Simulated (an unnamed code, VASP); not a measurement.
**One calculation of ScHO2, two programs**

INCAR

```
PREC = Accurate
ENCUT = 520
EDIFF = 1E-7
ISMEAR = 0
SIGMA = 0.02
LREAL = F
LASPH = T
NELM = 100
ALGO = Normal
ISIF = 2
LWAVE = F
LCHARG = F
GGA = PS
NBANDS = 20
```

File KPOINTS:

```
regular mesh
0
Gamma
  9 9 9
```

POSCAR

```
ScHO2
1.0
    1.5055293762      0.8692177906      4.6274328397
   -1.5055293762      0.8692177906      4.6274328397
    0.0000000000     -1.7384355813      4.6274328397
Sc H O
1 1 2
Direct
    0.0000000000      0.0000000000      0.0000000000
    0.5000000000      0.5000000000      0.5000000000
    0.5928222475      0.5928222475      0.5928222475
    0.4071777525      0.4071777525      0.4071777525
```

Input for the unnamed code:

```yaml
crystal:
  lattice:
    - [1.5055293762, 0.8692177906, 4.6274328397]
    - [-1.5055293762, 0.8692177906, 4.6274328397]
    - [0.0, -1.7384355813, 4.6274328397]
  atoms:
    - { symbol: Sc, position: [0.0, 0.0, 0.0] }
    - { symbol: H, position: [0.5, 0.5, 0.5] }
    - { symbol: O, position: [0.5928222475, 0.5928222475, 0.5928222475] }
    - { symbol: O, position: [0.4071777525, 0.4071777525, 0.4071777525] }
basis:
  ecutwfc: 420
kpoints:
  mp_grid: { grid: [9, 9, 9] }
hamiltonian:
  xc: pbesol
scf:
  occupations: { method: gaussian, width: 0.02 }
output:
  forces: true
  stress: true
  eigenvalues: true
  populations: true
```

Alike in both runs: task single point; functional PBEsol; k mesh 9 × 9 × 9; occupations gaussian, width 0.02 eV; no spin polarisation.

|  | VASP | unnamed code |
| --- | --- | --- |
| version | VASP 6.6.1 | unnamed code |
| potentials or method | VASP PAW PBE potentials, release 64 (Sc_sv, H, O) | scalar-relativistic, plane waves, PAW |
| plane-wave cutoff (eV) | 520 | 420 |
| valence electrons in the cell | 24 | 24 |

```tsv
	VASP	unnamed code	unnamed code less VASP
gap on the k mesh at the Fermi level (eV)	4.35	4.39	+0.038
least direct gap on the mesh (eV)	5.06	5.08	+0.026
pressure (GPa)	20.5	19.2	-1.31
largest component of the traceless stress (GPa)	23.61	23.30	-0.311
rms of the force components (eV/Å)	1.169	1.120	-0.0485
```

Atom by atom the forces differ by 0.049 eV/Å (rms over components).

Caveats: so large a pressure means that the cell lies far from this level's equilibrium, or that cutoff or potentials fall short (VASP); the potentials were made for another functional, which shifts forces and pressure (VASP); an odd mesh through Γ misses points on the zone boundary, where band edges often lie.

Time and hardware:

|  | unnamed code | VASP |
| --- | --- | --- |
| wall time | 8.5 s | not given |
| run on | 1 thread | 1 core |
| processor | not recorded | AMD EPYC 9R45 (Zen 5) |
| launch command | `dft run input.yaml --threads 1 --pin off --max-ram 1331MiB --backend cpu --events-out ev --progress --plain --runs-dir out` | `mpirun -np 1 vasp_std > vasp.out` |

Each time is that of a single run on a host shared with other jobs, which can slow it. A run may also have computed things that aren't shown. The unnamed code was a development build.
